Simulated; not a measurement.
SnAu (Yuanjiangite): single point with PBE

SnAu (Yuanjiangite):

```
Au Sn
1.0
     4.31400    0.00000    0.00000
    -2.15700    3.73603    0.00000
     0.00000    0.00000    5.51200
Au Sn
2 2
Direct
  0.00000 0.00000 0.50000
  0.00000 0.00000 0.00000
  0.66667 0.33333 0.75000
  0.33333 0.66667 0.25000
```

| Quantity | Value |
| --- | --- |
| Program | unnamed code |
| Task | single point |
| Functional | PBE |
| Potentials or basis | built-in PAW |
| Cutoff | 420 eV (not typed: the program's choice for these potentials) |
| k mesh | 7 × 7 × 5 |
| Occupations | gaussian, width 0.019 eV |
| Spin | no spin polarisation |

* Pressure: 6.6 GPa
* Band gap on the k mesh: none (metal or under the smearing width)

Stress tensor (GPa, compression positive):
```
5.89 0.00 0.00
0.00 5.89 0.00
0.00 0.00 7.94
```

Levels at points of the mesh, in eV from the Fermi level:
```
           k point  band 30  band 31  band 32  band 33  band 34  band 35  band 36  band 37
(0.00, 0.00, 0.00)    -3.73    -0.77     0.97     0.97     3.00     3.20     3.46     3.46
```

It took 3 s on 2 threads of Intel(R) Xeon(R) Platinum 8259CL CPU @ 2.50GHz (Skylake/Cascade Lake) (shared host), peak memory 0.47 GiB.

Spin-orbit coupling is left out, which matters for the levels of Au.
